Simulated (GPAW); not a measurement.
# CeO2 (Fm-3m) in GPAW: a series of runs

Aim: see how the results for CeO2 move with the level of theory and the settings. Levels: TASK, LDA, PBE+D4. Tasks: band structure, equation of state.

All numbers are computed with GPAW 26.7.0; they aren't measurements. Logs are shortened: lines on timing, memory, paths and dates and some standing lists are left out, and cuts for length are marked. The log counts tension as positive stress, the text compression.

**The experiment to reproduce.**

From “Atomistic and experimental study on thermal conductivity of bulk and porous cerium dioxide”, 2019, pmc:6474893, for a bulk crystal of CeO2 at 300 K: bulk modulus 204 GPa.

How close the calculation comes is told below.

### 1 The crystal as given

The structure is cubic, space group Fm-3m (No. 225). Conventional cell: a = 5.407 Å, b = 5.407 Å, c = 5.407 Å, α = 90.00°, β = 90.00°, γ = 90.00°. Ce (site symmetry m-3m) is surrounded by 8 O at 2.34 Å. O (site symmetry -43m) is surrounded by 4 Ce at 2.34 Å.

### 2 Band structure, TASK, collinear spin, ferromagnetic start, spin-orbit coupling

run.py reads:

```python
import numpy as np
from ase.dft.bandgap import bandgap
from ase.io import read, write
from ase.units import GPa
from gpaw import GPAW, PW
from gpaw.spinorbit import soc_eigenstates

atoms = read('CeO2.cif')
atoms.set_initial_magnetic_moments([1.0, 0.0, 0.0])

calc = GPAW(mode=PW(800),
            xc='MGGA_X_TASK+LDA_C_PW',
            kpts={'size': (6, 6, 6), 'gamma': True},
            occupations={'name': 'fermi-dirac', 'width': 0.05},
            nbands=26,
            convergence={'density': 1e-05, 'energy': 1e-05},
            maxiter=150,
            txt='gpaw.txt')
atoms.calc = calc
energy = atoms.get_potential_energy()
forces = atoms.get_forces()
stress = atoms.get_stress()
calc.write('gs.gpw')
write('result.traj', atoms)
print(f'Energy: {energy:.6f} eV')
print('Forces (eV/A):')
print(forces.round(4))
print('Stress (GPa):', (stress / GPa).round(3))
print('Moments:', calc.get_magnetic_moments().round(3))
print('Fermi level:', round(calc.get_fermi_level(), 4), 'eV')
print(f'Gap: {bandgap(calc)[0]:.4f} eV, direct: {bandgap(calc, direct=True)[0]:.4f} eV')

path = atoms.cell.bandpath('GXWKGLUWLK,UX', npoints=60, eps=1e-4)
bs_calc = calc.fixed_density(kpts=path, symmetry='off', nbands=38,
                             convergence={'bands': 'CBM+6.0', 'eigenstates': 1e-6}, txt='bands.txt')
bs = bs_calc.band_structure()
bs.write('bs.json')
print(f'Gap on the path: {bandgap(bs_calc)[0]:.4f} eV')

soc = soc_eigenstates(bs_calc, theta=0, phi=0, ignore_xc_potential=True)
np.savetxt('soc_bands.dat', soc.eigenvalues(), fmt='%.4f')
mesh = soc_eigenstates('gs.gpw', theta=0, phi=0, ignore_xc_potential=True)
np.savetxt('soc_mesh.dat', mesh.eigenvalues(), fmt='%.4f')
print('Fermi level with spin-orbit coupling:', round(mesh.fermi_level, 4), 'eV')
```

CeO2.cif reads:

```cif
data_CeO2
_cell_length_a 3.82353850
_cell_length_b 3.82353850
_cell_length_c 3.82353850
_cell_angle_alpha 60.00000000
_cell_angle_beta 60.00000000
_cell_angle_gamma 60.00000000
_space_group_name_H-M_alt 'P1'
_space_group_name_Hall 'P 1'
_space_group_IT_number 1
loop_
_space_group_symop_operation_xyz
'x,y,z'
loop_
_atom_site_label
_atom_site_type_symbol
_atom_site_symmetry_multiplicity
_atom_site_Wyckoff_symbol
_atom_site_fract_x
_atom_site_fract_y
_atom_site_fract_z
_atom_site_occupancy
Ce1 Ce 1 a 0.0000000000 0.0000000000 0.0000000000 1
O1 O 1 a 0.7500000000 0.7500000000 0.7500000000 1
O2 O 1 a 0.2500000000 0.2500000000 0.2500000000 1
```

Potentials or basis: GPAW PAW data sets (gpaw-data 1.2.1), pw.

On the command line:

```
> OMP_NUM_THREADS=1 python run.py
```

gpaw.txt:

```text
__  _  _
 | _ |_)|_||  |
 |__||  | ||/\| - 26.7.0

Input parameters:
  mode=PW(ecut=800.0),
  convergence={'density': 1e-05, 'energy': 1e-05},
  kpts=MonkhorstPack(size=(6, 6, 6), gamma=True),
  maxiter=150,
  nbands=26,
  occupations=Occupations(name='fermi-dirac', width=0.05),
  xc=XC(name='MGGA_X_TASK+LDA_C_PW')

Diagonalizing LCAO Hamiltonian
Converting LCAO to pw mode

                       O

            O
       Ce

Atoms  # Å, Bohr magnetons
|   | symbol |        x |        y |        z |    initial magnetic moments |
|---|--------|----------|----------|----------|-----------------------------|
| 0 |     Ce | 0.000000 | 0.000000 | 0.000000 | ( 0.0000,  0.0000,  1.0000) |
| 1 |      O | 5.735308 | 3.311281 | 2.341430 | ( 0.0000,  0.0000,  0.0000) |
| 2 |      O | 1.911769 | 1.103760 | 0.780477 | ( 0.0000,  0.0000,  0.0000) |

Unit cell  # Å
| periodic |        x |        y |        z |  lengths |    angles |
|----------|----------|----------|----------|----------|-----------|
|      yes | 3.823539 | 0.000000 | 0.000000 | 3.823539 | 60.000000 |
|      yes | 1.911769 | 3.311281 | 0.000000 | 3.823539 | 60.000000 |
|      yes | 1.911769 | 1.103760 | 3.121906 | 3.823539 | 60.000000 |

Number of symmetries: 48
Symmetry operations  # r_c * U_cc + t_c -> r_c
|    | kind |            matrix            |
|----|------|------------------------------|
|  0 |  σ   |  1, 0, 0,  1, 0,-1,  1,-1, 0 |
|  1 |  C2  |  1, 0, 0,  1,-1, 0,  1, 0,-1 |
|  2 |  E   |  1, 0, 0,  0, 1, 0,  0, 0, 1 |
|  3 |  σ   |  1, 0, 0,  0, 0, 1,  0, 1, 0 |
|  4 |  C4  |  1, 0,-1,  1, 0, 0,  1,-1, 0 |
|  5 |  S6  |  1, 0,-1,  1,-1, 0,  1, 0, 0 |
|  6 |  σ   |  1, 0,-1,  0, 1,-1,  0, 0,-1 |
|  7 |  C3  |  1, 0,-1,  0, 0,-1,  0, 1,-1 |
|  8 |  S6  |  1,-1, 0,  1, 0, 0,  1, 0,-1 |
|  9 |  C4  |  1,-1, 0,  1, 0,-1,  1, 0, 0 |
| 10 |  C3  |  1,-1, 0,  0,-1, 1,  0,-1, 0 |
| 11 |  σ   |  1,-1, 0,  0,-1, 0,  0,-1, 1 |
| 12 |  σ   |  0, 1, 0,  1, 0, 0,  0, 0, 1 |
| 13 |  C4  |  0, 1, 0,  0, 1,-1, -1, 1, 0 |
| 14 |  C3  |  0, 1, 0,  0, 0, 1,  1, 0, 0 |
| 15 |  S6  |  0, 1, 0, -1, 1, 0,  0, 1,-1 |
| 16 |  C2  |  0, 1,-1,  1, 0,-1,  0, 0,-1 |
| 17 |  σ   |  0, 1,-1,  0, 1, 0, -1, 1, 0 |
| 18 |  S4  |  0, 1,-1,  0, 0,-1,  1, 0,-1 |
| 19 |  C4  |  0, 1,-1, -1, 1, 0,  0, 1, 0 |
| 20 |  C3  |  0, 0, 1,  1, 0, 0,  0, 1, 0 |
| 21 |  σ   |  0, 0, 1,  0, 1, 0,  1, 0, 0 |
| 22 |  S6  |  0, 0, 1,  0,-1, 1, -1, 0, 1 |
| 23 |  C4  |  0, 0, 1, -1, 0, 1,  0,-1, 1 |
| 24 |  S4  |  0, 0,-1,  1, 0,-1,  0, 1,-1 |
| 25 |  C3  |  0, 0,-1,  0, 1,-1,  1, 0,-1 |
| 26 |  C2  |  0, 0,-1,  0,-1, 0, -1, 0, 0 |
| 27 |  S6  |  0, 0,-1, -1, 0, 0,  0,-1, 0 |
| 28 |  S4  |  0,-1, 1,  1,-1, 0,  0,-1, 0 |
| 29 |  C4  |  0,-1, 1,  0, 0, 1, -1, 0, 1 |
| 30 |  C2  |  0,-1, 1,  0,-1, 0,  1,-1, 0 |
| 31 |  σ   |  0,-1, 1, -1, 0, 1,  0, 0, 1 |
| 32 |  C3  |  0,-1, 0,  1,-1, 0,  0,-1, 1 |
| 33 |  S6  |  0,-1, 0,  0, 0,-1, -1, 0, 0 |
| 34 |  S4  |  0,-1, 0,  0,-1, 1,  1,-1, 0 |
| 35 |  C2  |  0,-1, 0, -1, 0, 0,  0, 0,-1 |
| 36 |  C2  | -1, 1, 0,  0, 1, 0,  0, 1,-1 |
| 37 |  S6  | -1, 1, 0,  0, 1,-1,  0, 1, 0 |
| 38 |  S4  | -1, 1, 0, -1, 0, 1, -1, 0, 0 |
| 39 |  C3  | -1, 1, 0, -1, 0, 0, -1, 0, 1 |
| 40 |  S6  | -1, 0, 1,  0, 0, 1,  0,-1, 1 |
| 41 |  C2  | -1, 0, 1,  0,-1, 1,  0, 0, 1 |
| 42 |  C3  | -1, 0, 1, -1, 1, 0, -1, 0, 0 |
| 43 |  S4  | -1, 0, 1, -1, 0, 0, -1, 1, 0 |
| 44 |  C2  | -1, 0, 0,  0, 0,-1,  0,-1, 0 |
| 45 |  i   | -1, 0, 0,  0,-1, 0,  0, 0,-1 |
| 46 |  σ   | -1, 0, 0, -1, 1, 0, -1, 0, 1 |
| 47 |  C2  | -1, 0, 0, -1, 0, 1, -1, 1, 0 |

BZ-sampling:
  Number of BZ points: 216
  Number of IBZ points: 16

  Monkhorst-Pack size: [6, 6, 6]
  Monkhorst-Pack shift: [0.08333333333333333, 0.08333333333333333, 0.08333333333333333]

K-points  # in reciprocal-cell coordinates
|     |                                coordinates |     weight |
|-----|--------------------------------------------|------------|
|   0 | (  0.00000000,   0.00000000,   0.00000000) | 0.00462963 |
|   1 | (  0.16666667,   0.16666667,   0.00000000) | 0.02777778 |
|   2 | (  0.16666667,   0.16666667,   0.16666667) | 0.03703704 |
|   3 | (  0.33333333,   0.16666667,   0.16666667) | 0.05555556 |
|   4 | (  0.33333333,   0.33333333,  -0.33333333) | 0.05555556 |
|   5 | (  0.33333333,   0.33333333,   0.00000000) | 0.02777778 |
|   6 | (  0.33333333,   0.33333333,   0.16666667) | 0.11111111 |
|   7 | (  0.33333333,   0.33333333,   0.33333333) | 0.03703704 |
|   8 | (  0.50000000,   0.33333333,  -0.33333333) | 0.11111111 |
|   9 | (  0.50000000,   0.33333333,  -0.16666667) | 0.05555556 |
| ... |                                            |            |
|  15 | (  0.50000000,   0.50000000,   0.50000000) | 0.01851852 |

Plane wave coefficients: 2085
Cutoff: 800.0 eV

Spin-components: 2 (collinear spins)
Bands:           26
Projectors:      18
Spin-degeneracy: 1
Datatype:        complex128

Parallelization:
  kpt:    1
  domain: 1
  band:   1

Density:
  Valence electrons: 24.0
  Components: 2
  Grid points: [25 25 25]
  Charge: 0.0  # |e|

Potential:
  Grid points: [25 25 25]

species:
  Ce:
    name:    Cerium
    Z:       58.0
    valence: 12
    core:    46
    charge:  0.0  # [|e|]
    compensation charges:
      type: gauss
      rc: 0.35  # [Å]
      lmax: 2
    cutoffs:
      filter: 1.17  # [Å]
      core: 2.14  # [Å]
    projectors
    | kind |    occ | energy [eV] | rcut [Å] |
    |------|--------|-------------|----------|
    |   5s |  2.000 |     -40.589 |    1.164 |
    |   6s |  2.000 |      -3.745 |    1.164 |
    |   5p |  6.000 |     -23.225 |    1.164 |
    |   6p |  0.000 |      -1.348 |    1.164 |
    |   5d |  1.000 |      -3.058 |    1.164 |
    |   4f |  1.000 |      -5.376 |    1.164 |
    |    d |        |      24.153 |    1.164 |
    |    f |        |      21.835 |    1.164 |

    Using partial waves for Ce as LCAO basis

  O:
    name:    Oxygen
    Z:       8.0
    valence: 6
    core:    2
    charge:  0.0  # [|e|]
    compensation charges:
      type: gauss
      rc: 0.21  # [Å]
      lmax: 2
    cutoffs:
      filter: 1.17  # [Å]
      core: 0.83  # [Å]
    projectors
    | kind |    occ | energy [eV] | rcut [Å] |
    |------|--------|-------------|----------|
    |   2s |  2.000 |     -23.961 |    0.688 |
    |   2p |  4.000 |      -9.029 |    0.598 |
    |    s |        |       3.251 |    0.688 |
    |    p |        |      18.182 |    0.598 |
    |    d |        |       0.000 |    0.619 |

    Using partial waves for O as LCAO basis

Reference energy: -245186.027267  # eV

eigensolver:
  PPCG
  Converge bands: occupied
  niter=2

density mixing:
  MSR1-Mixer
  Pratt-step length: 0.05
  Maximum mixing coefficient: 0.75
  Old densities: 10
  SVD Regularization: 0.005
  Good broyden scale: 1.0
  Trust region scale: 1.0
  Backstep threshold: 4.0
  History deletion threshold: 6.0
  Fourier metric: weight=20.0, sigma=0.015

occupation numbers:
  Fermi-Dirac:
    width: 0.0500  # eV

poisson solver:
  ecut: 6400.0  # eV

xc functional:
  name: MGGA_X_TASK+LDA_C_PW with 2 nearest neighbor stencil

convergence criteria:
- Maximum integral of absolute [dens]ity change: 1e-05 electrons / valence electron
- Maximum [total energy] change in last 3 cyles: 1e-05 eV / valence electron
- Maximum integral of absolute [eigenst]ate change: 4e-08 eV^2 / valence electron
maximum number of iterations: 150

SCF iterations
|iter     | |      energy | eigst |  dens |  magmom |
|---------|-|-------------|-------|-------|---------|
|iter:   1| |  -23.283755 | -0.18 |       |  +0.9943|
|iter:   2| |    8.032797 | -1.12 | -0.75 |  +0.9446|
|iter:   3| |    9.045801 | -0.80 | -0.80 |  +0.4948|
|iter:   4| |    8.958050 | -2.28 | -1.17 |  +0.3353|
|iter:   5| |    8.727788 | -1.46 | -1.36 |  +0.0376|
|iter:   6| |    8.781812 | -2.43 | -1.55 |  -0.0082|
|iter:   7| |    8.787786 | -3.46 | -2.11 |  -0.0146|
|iter:   8| |    8.786658 | -3.34 | -2.44 |  -0.0008|
|iter:   9| |    8.786358 | -4.45 | -2.82 |  +0.0032|
|iter:  10| |    8.786277 | -4.50 | -3.08 |  -0.0017|
|iter:  11| |    8.786299c| -6.09 | -3.31 |  -0.0002|
|iter:  12| |    8.786302c| -6.89 | -3.95 |  +0.0000|
|iter:  13| |    8.786302c| -7.72c| -4.47 |  -0.0000|
|iter:  14| |    8.786302c| -7.78c| -5.08c|  -0.0000|

Converged in 14 steps
Energy contributions relative to reference atoms: (reference = -245186.027267)

Energy contributions:
  Kinetic:         -26.833255
  Coulomb:          19.912370
  Zero:              1.446218
  External:          0.000000
  Xc:               14.260969
  Entropy:          -0.000000
  Spinorbit:         0.000000
  ----------------------------
  Free energy:       8.786302
  Extrapolated:      8.786302

dipole moment: (-50.167847, -28.964420, -20.480938)  # |e|*Ang

Total magnetic moment: (0.000000, 0.000000, -0.000016)

Local magnetic moments
|        x |        y |         z |
|----------|----------|-----------|
| 0.000000 | 0.000000 | -0.000020 |  # Ce   0
| 0.000000 | 0.000000 |  0.000016 |  # O    1
| 0.000000 | 0.000000 |  0.000016 |  # O    2

Fermi level: 9.690
Eigenvalues  # (at kpt = [0.000, 0.000, 0.000])
| band index |      eig [eV] | occ [0-1] |      eig [eV] | occ [0-1] |
|------------|---------------|-----------|---------------|-----------|
|          0 |       -26.489 |     1.000 |       -26.489 |     1.000 |
|        ... |               |           |               |           |
|          4 |        -7.371 |     1.000 |        -7.371 |     1.000 |
|          5 |        -7.371 |     1.000 |        -7.371 |     1.000 |
|          6 |         4.405 |     1.000 |         4.405 |     1.000 |
|          7 |         4.405 |     1.000 |         4.405 |     1.000 |
|          8 |         4.405 |     1.000 |         4.405 |     1.000 |
|          9 |         7.924 |     1.000 |         7.924 |     1.000 |
[... 8 lines left out ...]
|         18 |        11.979 |     0.000 |        11.979 |     0.000 |
|         19 |        15.858 |     0.000 |        15.858 |     0.000 |
|        ... |               |           |               |           |
|         25 |        27.385 |     0.000 |        27.385 |     0.000 |

Gap: 2.607 eV
Transition (v -> c):
  (s=1, k=10, n=11, [0.50, 0.33, 0.17]) -> (s=1, k=12, n=12, [0.50, 0.50, 0.00])
Direct/indirect transitions are different
Direct gap: 2.693 eV
Transition at: (s=1, k=10, n=11, [0.50, 0.33, 0.17])

Forces  # eV/Ang
|        x |       y |        z |
|----------|---------|----------|
|  0.00000 | 0.00000 |  0.00000 |  # Ce   0
| -0.00000 | 0.00000 |  0.00000 |  # O    1
| -0.00000 | 0.00000 | -0.00000 |  # O    2

Stress tensor  # eV/Ang^3
|         x |         y |         z |
|-----------|-----------|-----------|
| -0.109486 |  0.000000 |  0.000000 |
|  0.000000 | -0.109486 |  0.000000 |
|  0.000000 |  0.000000 | -0.109486 |

# Writing to gs.gpw (mode='')
```

It took 4.2 min on 1 thread of Arm Neoverse V2, shared host; peak memory 1.3 GiB.

Results:

```yaml
Free_energy: 8.7863 eV
Pressure: 17.5 GPa
Band_gap_on_the_k_mesh: 2.47 eV, indirect (least direct gap 2.57 eV)
Band_gap_along_the_path: 2.35 eV, indirect (least direct gap 2.46 eV)
Net_moment: 0.00 μB per cell
```

Levels at the corners of the path, in eV from the valence-band top:
| point | band 20 | band 21 | band 22 | band 23 | band 24 | band 25 | band 26 | band 27 | band 28 | band 29 |
| --- | --- | --- | --- | --- | --- | --- | --- | --- | --- | --- |
| Γ | -0.69 | -0.60 | -0.60 | -0.60 | -0.60 | 2.62 | 2.62 | 2.72 | 2.72 | 2.72 |
| X | -0.93 | -0.90 | -0.90 | -0.65 | -0.65 | 2.35 | 2.35 | 2.53 | 2.53 | 2.65 |
| W | -1.04 | -0.78 | -0.78 | -0.77 | -0.77 | 2.40 | 2.40 | 2.58 | 2.58 | 2.73 |
| K | -1.31 | -0.81 | -0.81 | -0.38 | -0.38 | 2.40 | 2.40 | 2.61 | 2.61 | 2.63 |
| Γ | -0.69 | -0.60 | -0.60 | -0.60 | -0.60 | 2.62 | 2.62 | 2.72 | 2.72 | 2.72 |
| L | -1.26 | -0.87 | -0.87 | -0.73 | -0.73 | 2.36 | 2.36 | 2.61 | 2.61 | 2.65 |
| U | -1.31 | -0.81 | -0.81 | -0.38 | -0.38 | 2.40 | 2.40 | 2.61 | 2.61 | 2.63 |
| W | -1.04 | -0.78 | -0.78 | -0.77 | -0.77 | 2.40 | 2.40 | 2.58 | 2.58 | 2.73 |
| L | -1.26 | -0.87 | -0.87 | -0.73 | -0.73 | 2.36 | 2.36 | 2.61 | 2.61 | 2.65 |
| K | -1.31 | -0.81 | -0.81 | -0.38 | -0.38 | 2.40 | 2.40 | 2.61 | 2.61 | 2.63 |
| U | -1.31 | -0.81 | -0.81 | -0.38 | -0.38 | 2.40 | 2.40 | 2.61 | 2.61 | 2.63 |
| X | -0.93 | -0.90 | -0.90 | -0.65 | -0.65 | 2.35 | 2.35 | 2.53 | 2.53 | 2.65 |

Caveat: one-centre terms of the f shell are cut off; the magnetic or orbital state may not be the lowest; spin-orbit coupling was added after a scalar SCF, so levels and gaps hold it while energy, forces, pressure and moments don't; this program's spin-orbit splittings come out too wide for heavy elements; so large a pressure means that the cell lies far from this level's equilibrium, or that cutoff or potentials fall short; the potentials were made for another functional, which shifts forces and pressure; the mesh misses the band edges, which the band path finds closer together; without U or exact exchange the f levels are misplaced, which can shift volumes. The state reached can hang on the start; a lower one may exist.

### 3 Band structure, LDA, collinear spin, ferromagnetic start

run.py reads:

```python
from ase.dft.bandgap import bandgap
from ase.io import read, write
from ase.units import GPa
from gpaw import GPAW, PW, setup_paths

setup_paths.insert(0, '.')

atoms = read('CeO2.cif')
atoms.set_initial_magnetic_moments([1.0, 0.0, 0.0])

calc = GPAW(mode=PW(800),
            xc='LDA',
            kpts={'size': (6, 6, 6), 'gamma': True},
            occupations={'name': 'fermi-dirac', 'width': 0.05},
            setups={'Ce': 'jth', 'O': 'jth'},
            nbands=-14,
            convergence={'density': 1e-05, 'energy': 1e-05},
            maxiter=150,
            txt='gpaw.txt')
atoms.calc = calc
energy = atoms.get_potential_energy()
forces = atoms.get_forces()
stress = atoms.get_stress()
calc.write('gs.gpw')
write('result.traj', atoms)
print(f'Energy: {energy:.6f} eV')
print('Forces (eV/A):')
print(forces.round(4))
print('Stress (GPa):', (stress / GPa).round(3))
print('Moments:', calc.get_magnetic_moments().round(3))
print('Fermi level:', round(calc.get_fermi_level(), 4), 'eV')
print(f'Gap: {bandgap(calc)[0]:.4f} eV, direct: {bandgap(calc, direct=True)[0]:.4f} eV')

path = atoms.cell.bandpath('GXWKGLUWLK,UX', npoints=100, eps=1e-4)
bs_calc = calc.fixed_density(kpts=path, symmetry='off', nbands=-23,
                             convergence={'bands': 'CBM+6.0', 'eigenstates': 1e-6}, txt='bands.txt')
bs = bs_calc.band_structure()
bs.write('bs.json')
print(f'Gap on the path: {bandgap(bs_calc)[0]:.4f} eV')
```

CeO2.cif is that of step 2.

Potentials or basis: JTH PAW 2.0, LDA, pw.

On the command line:

```
> OMP_NUM_THREADS=1 python run.py
```

It took 2 min on 1 thread of Arm Neoverse V2, shared host; peak memory 0.55 GiB.

It converged, with:

| Item | Value |
| --- | --- |
| Free energy | -28.4977 eV |
| Pressure | -2.4 GPa |
| Band gap on the k mesh | 2.01 eV, indirect (least direct gap 2.11 eV) |
| Band gap along the path | 1.88 eV, indirect (least direct gap 1.99 eV) |
| Net moment | 0.00 μB per cell |

Levels at the corners of the path, in eV from the valence-band top:
Spin up:
```csv
point,band 10,band 11,band 12,band 13,band 14,band 15
Γ,-0.62,-0.62,-0.62,2.17,2.17,2.17
X,-0.84,-0.84,-0.61,1.88,2.05,2.05
W,-1.09,-0.73,-0.71,1.99,2.09,2.09
K,-1.31,-0.75,-0.34,2.00,2.06,2.08
Γ,-0.62,-0.62,-0.62,2.17,2.17,2.17
L,-1.28,-0.81,-0.81,1.91,2.07,2.07
U,-1.31,-0.75,-0.34,2.00,2.06,2.08
W,-1.09,-0.73,-0.71,1.99,2.09,2.09
L,-1.28,-0.81,-0.81,1.91,2.07,2.07
K,-1.31,-0.75,-0.34,2.00,2.06,2.08
U,-1.31,-0.75,-0.34,2.00,2.06,2.08
X,-0.84,-0.84,-0.61,1.88,2.05,2.05
```
Spin down:
| point | band 10 | band 11 | band 12 | band 13 | band 14 | band 15 |
| --- | --- | --- | --- | --- | --- | --- |
| Γ | -0.62 | -0.62 | -0.62 | 2.17 | 2.17 | 2.17 |
| X | -0.84 | -0.84 | -0.61 | 1.88 | 2.05 | 2.05 |
| W | -1.09 | -0.73 | -0.71 | 1.99 | 2.09 | 2.09 |
| K | -1.31 | -0.75 | -0.34 | 2.00 | 2.06 | 2.08 |
| Γ | -0.62 | -0.62 | -0.62 | 2.17 | 2.17 | 2.17 |
| L | -1.28 | -0.81 | -0.81 | 1.91 | 2.07 | 2.07 |
| U | -1.31 | -0.75 | -0.34 | 2.00 | 2.06 | 2.08 |
| W | -1.09 | -0.73 | -0.71 | 1.99 | 2.09 | 2.09 |
| L | -1.28 | -0.81 | -0.81 | 1.91 | 2.07 | 2.07 |
| K | -1.31 | -0.75 | -0.34 | 2.00 | 2.06 | 2.08 |
| U | -1.31 | -0.75 | -0.34 | 2.00 | 2.06 | 2.08 |
| X | -0.84 | -0.84 | -0.61 | 1.88 | 2.05 | 2.05 |

Caveat: one-centre terms of the f shell are cut off; the magnetic or orbital state may not be the lowest; the program truncates these outside data sets; spin-orbit coupling is left out, which moves the levels of the heavy elements; the mesh misses the band edges, which the band path finds closer together; without U or exact exchange the f levels are misplaced, which can shift volumes. The state reached can hang on the start; a lower one may exist.

[end of part 1 of 2]
